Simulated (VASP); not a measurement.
Input of a VASP 6.6.1 run:

INCAR

```
SYSTEM = SnS
ALGO = Normal ; EDIFF = 1E-6
EDIFFG = -0.005 ; ENCUT = 600
GGA = PE ; IBRION = 2
ISIF = 3 ; ISMEAR = 0
IVDW = 12 ; LASPH = .True.
LCHARG = .False. ; LREAL = .False.
LWAVE = .False. ; NELM = 100
NSW = 100 ; PREC = Accurate
SIGMA = 0.02
```

The input KPOINTS:

```
k-points
0
Gamma
  8 8 8
  0 0 0
```

The input POSCAR:

```
SnS
1.0
    0.0000000000      2.9000000000      2.9000000000
    2.9000000000      0.0000000000      2.9000000000
    2.9000000000      2.9000000000      0.0000000000
Sn S
1 1
Direct
    0.5000000000      0.5000000000      0.5000000000
    0.0000000000      0.0000000000      0.0000000000
```

Potentials or basis: VASP PAW PBE potentials, release 64 (Sn_d, S).

Launch:

```sh
$ cat potpaw_PBE.64/Sn_d/POTCAR potpaw_PBE.64/S/POTCAR > POTCAR
$ mpirun -np 1 vasp_std > vasp.out
```

Question: Predict the band gap on the k mesh.

Answer: 0.66 eV, indirect (least direct gap 0.72 eV).

Question: What does it give for the relaxed cell?

Answer: a = 4.078 Å, b = 4.078 Å, c = 4.078 Å, α = 60.00°, β = 60.00°, γ = 60.00°.

Question: Estimate the space group after relaxing (to 0.05 Å).

Answer: Fm-3m (No. 225).

Final structure:
```xyz
2
Lattice="0.0000 2.8837 2.8837 2.8837 0.0000 2.8837 2.8837 2.8837 0.0000" Properties=species:S:1:pos:R:3 pbc="T T T"
Sn    2.8837    2.8837    2.8837
S     0.0000    0.0000    0.0000
```

Caveat: spin-orbit coupling is left out, which moves the levels of the heavy elements. A k mesh can miss the band edges.

Timing: the PBE+D3(BJ) cell relaxation behind this (2 atoms in its input) took 39 s of wall time on one MPI rank of Intel Xeon Platinum 8488C (Sapphire Rapids). The host was shared, so the time is rough.
